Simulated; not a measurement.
# Au under changes of volume

One of the cells (17.651 Å³/atom); the others are scaled copies at fixed shape and fractional positions:

```
Au
1.0
     1.41131   -2.55593    0.00000
     1.41131    2.55593    0.00000
     0.00000    0.00000    4.89317
Au
2
Direct
  0.33467 0.66533 0.25000
  0.66533 0.33467 0.75000
```

This isn't the form of Au at room conditions, which is fcc.

```yaml
Program: an electronic-structure code
Functional: r2SCAN
Potentials_or_basis: all-electron LAPW, scalar-relativistic
Cutoff: 261 eV (chosen from the basis error)
Basis_error_allowed: 0.001 eV/atom
k_mesh: 11 × 11 × 6
Occupations: fermi-dirac, width 0.05 eV
Spin: no spin polarisation
```

```csv
volume (Å³/atom),energy over the lowest point (meV/atom),pressure (GPa),largest force (eV/Å)
16.592,?,?,?
16.945,12.93,6.5,0.031
17.298,2.69,2.9,0.022
17.651,0.00,-0.4,0.013
18.004,3.92,-3.2,0.006
18.357,13.61,-5.6,0.001
18.710,28.34,-7.7,0.004
```

What does the run at 16.592 Å³/atom give?

Energy over the lowest point 31.85 meV/atom; pressure 10.7 GPa; largest force 0.040 eV/Å.

Worked out: A Birch-Murnaghan fit of order 3 (a polynomial in V^(-2/3)) to the other rows has its minimum at 17.61 Å³/atom with B0 = V·E''(V) = 152 GPa and B' = 5.7 at fixed shape and positions, which overstates the stiffness. It gives 31.80 meV/atom at 16.592 Å³/atom, against the run's 31.85, and -dE/dV = 10.7 GPa, against 10.7.

Energies are extrapolated to zero smearing.

Run times: 7 timed runs behind this (r2SCAN single point; inputs of 2 atoms) needed 2 to 2.3 min of wall time each (median 2.1 min), on one thread of Intel Xeon at 2.5 GHz (Skylake/Cascade Lake). Launch command: `dft run input.yaml --threads 1 --pin off --max-ram 3072MiB --backend cpu --events-out ev --progress --plain --runs-dir out`. The hosts were shared, so the times are rough. The program was a development build.
